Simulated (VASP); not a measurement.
Runs of VASP 6.6.1 on Ag3Au. All rows change the cell; the cell of one of them follows. The typed cell holds 4 atoms: a = 4.429 Å, b = 4.429 Å, c = 4.429 Å, α = 90.00°, β = 90.00°, γ = 90.00°. The cell comes from a database or a generator and needn't be the stable form of this composition.

```tsv
task	level	cell	cutoff (eV)	smearing	monkhorst-Pack mesh	other keys	gap on the mesh (eV)	pressure (GPa)	largest force (eV/Å)
single point	PBE+D3	volume scaled by 1.25	520	methfessel-paxton 0.2 eV	yes	shifted = yes; ISMEAR = 1; SIGMA = 0.2; NBANDS = 34	-	-13.1	0.02
single point	PBE	all Ag atoms moved 0.04 Å in one direction	520	fermi-dirac 0.05 eV	-	-	none	(a)	0.23
relaxation of cell and atoms	PBE	relaxed from: all Ag atoms moved 0.04 Å in one direction	600	methfessel-paxton 0.1 eV	-	-	none	0.1	-
relaxation of the atoms	PBEsol	atoms relaxed from: all Ag atoms moved 0.04 Å in one direction	520	methfessel-paxton 0.1 eV	-	-	none	-5.0	-
```

Alike in all rows: potentials or basis VASP PAW PBE potentials, release 64 (Ag, Au); no spin polarisation; k mesh 7 × 7 × 7.

**Question.** Estimate the missing entries.

**Answer.** (a) 2.7.

Caveats: pairwise dispersion overbinds metals, which lowers pressure and volume (some runs); the PAW data sets were made with another functional, which shifts forces and pressure a little (some runs).

A k mesh can miss the band edges, and the runs leave out spin-orbit coupling on Ag, Au.

A gap of «none» marks a metal or a gap under the smearing width.

Wall-clock times with 4 atoms in the input: PBE single point, 2.4 min; PBE+D3 single point, 5.2 min; PBEsol relaxation, 11 min; PBE cell relaxation, 18 min. They ran on one MPI rank of Intel Xeon Platinum 8559C (Emerald Rapids). Launch command of the longest: `mpirun -np 1 vasp_std > vasp.out`. This isn't a like-for-like benchmark. The hosts were shared, so the times are rough.
